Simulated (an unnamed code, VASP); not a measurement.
## MnH2O2 in VASP and in the unnamed code

The input INCAR:

```
ALGO = Normal ; EDIFF = 1E-7
ENCUT = 520 ; GGA = PE
ISIF = 2 ; ISMEAR = -1
ISPIN = 2 ; LASPH = True
LCHARG = False ; LMAXMIX = 4
LORBIT = 11 ; LREAL = False
LWAVE = False ; MAGMOM = 4 0 0 0 0
NBANDS = 26 ; NELM = 150
PREC = Accurate ; SIGMA = 0.05
```

Contents of KPOINTS:

```
k-points
0
Gamma
  9 9 6
```

The input POSCAR:

```
MnH2O2
1.0
    3.5580169029      0.0000000000      0.0000000000
   -1.7790084515      3.0813330251      0.0000000000
    0.0000000000      0.0000000000      4.4071574768
Mn O H
1 2 2
Direct
    0.3333333333      0.6666666667      0.9772430000
    0.6666666667      0.3333333333      0.2069390000
    0.0000000000      0.0000000000      0.7957940000
    0.6666666667      0.3333333333      0.4254620000
    0.0000000000      0.0000000000      0.0170370000
```

Contents of input.yaml:

```yaml
crystal:
  lattice:
    - [3.5580169029, 0.0, 0.0]
    - [-1.7790084515, 3.0813330251, 0.0]
    - [0.0, 0.0, 4.4071574768]
  atoms:
    - { symbol: Mn, position: [0.3333333333, 0.6666666667, 0.977243], spin: 4.0 }
    - { symbol: O, position: [0.6666666667, 0.3333333333, 0.206939] }
    - { symbol: O, position: [0.0, 0.0, 0.795794] }
    - { symbol: H, position: [0.6666666667, 0.3333333333, 0.425462] }
    - { symbol: H, position: [0.0, 0.0, 0.017037] }
hamiltonian:
  xc: pbe
  pseudopotentials: { kind: paw }
magnetization:
  spin_polarized: true
kpoints:
  mp_grid: { grid: [9, 9, 6] }
scf:
  occupations: { method: fermi_dirac, width: 0.05 }
output:
  forces: true
  stress: true
  eigenvalues: true
```

Change from the starting cell: volume scaled by 0.96.

Alike in both runs: task single point; functional PBE; k mesh 9 × 9 × 6; occupations fermi-dirac, width 0.05 eV; collinear spin, ferromagnetic start.

|  | VASP | unnamed code |
| --- | --- | --- |
| version | VASP 6.6.1 | unnamed code |
| potentials or method | VASP PAW PBE potentials, release 64 (Mn_pv, O, H) | unnamed-code PAW |
| plane-wave cutoff (eV) | 520 | 420 |
| valence electrons in the cell | 27 | 29 |

```tsv
	VASP	unnamed code	unnamed code less VASP
gap on the k mesh at the Fermi level (eV)	0.78	0.76	-0.017
least direct gap on the mesh (eV)	0.86	0.84	-0.017
pressure (GPa)	3.5	3.3	-0.20
largest component of the traceless stress (GPa)	2.67	2.16	-0.504
rms of the force components (eV/Å)	0.363	0.289	-0.0733
net moment per atom (μB)	1.00	1.00	0.000
size of the moment on the site where the two differ most (μB)	4.51	4.06	-0.455
```

Site moments also hang on the region over which each program counts them. Atom by atom the forces differ by 0.074 eV/Å (rms over components). The two sets of potentials don't hold the same shells in valence.

Caveats: a cell with one magnetic atom can't hold antiferromagnetic order, which such compounds often take; an odd mesh through Γ misses points on the zone boundary, where band edges often lie (VASP); odd divisions of the mesh miss points on the zone boundary, where band edges often lie, so the gap on the mesh can be too wide (unnamed code); the pressure holds a Pulay correction of +0.7 GPa for the finite cutoff (unnamed code).

Run times:

- unnamed code: 18 s of wall time on 2 threads of an Intel Xeon at 2.5 GHz (Skylake/Cascade Lake), started by `dft run input.yaml --threads 2 --pin off --max-ram 5120MiB --backend cpu --events-out ev --progress --plain --runs-dir out`.

Each run was timed once on a host shared with other jobs, which can slow it. A run may also have computed things that aren't shown. The unnamed code was a development build.
